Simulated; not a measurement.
The system is PbO (Litharge).

```
CELL_PARAMETERS angstrom
3.99000 0.00000 0.00000
0.00000 3.99000 0.00000
0.00000 0.00000 5.01000
ATOMIC_POSITIONS crystal
Pb 0.50000 0.00000 0.76000
Pb 0.00000 0.50000 0.24000
O 0.50000 0.50000 0.00000
O 0.00000 0.00000 0.00000
```

Program: an electronic-structure code. Alike in all runs: task single point; potentials or basis built-in PAW; no spin polarisation; cell as given; k mesh 4 × 4 × 3; cutoff (eV) 420; smearing fermi-dirac 0.05 eV.

Question: Order these runs on this cell by their pressure, lowest first.
A. level HSE06 form with a typed share of exact exchange; share of exact exchange 0.15
B. level HSE06 form with a typed share of exact exchange; share of exact exchange 0.5
C. level HSE06 form with a typed share of exact exchange; share of exact exchange 0
D. level HSE06; share of exact exchange 0.25

Answer: B (-4.5 GPa), D (-0.9 GPa), A (0.7 GPa), C (3.0 GPa).

Caveats: the PAW data sets come from PBE, with cores solved anew for the run's functional, which leaves a small shift of forces and pressure (some runs); the thresholds are loose for stress (some runs); the PAW data sets were made with another functional, which shifts forces and pressure a little (some runs).

Run times: 4 timed runs behind this (inputs of 4 atoms) took 1.9 to 41 s of wall time each, on 2 threads of Arm Neoverse N1. For example: HSE06 single point, 35 s. Launch command: `dft run input.yaml --threads 2 --pin off --max-ram 5632MiB --backend cpu --events-out ev --progress --plain --runs-dir out`. The hosts were shared with other jobs. The program was a development build.
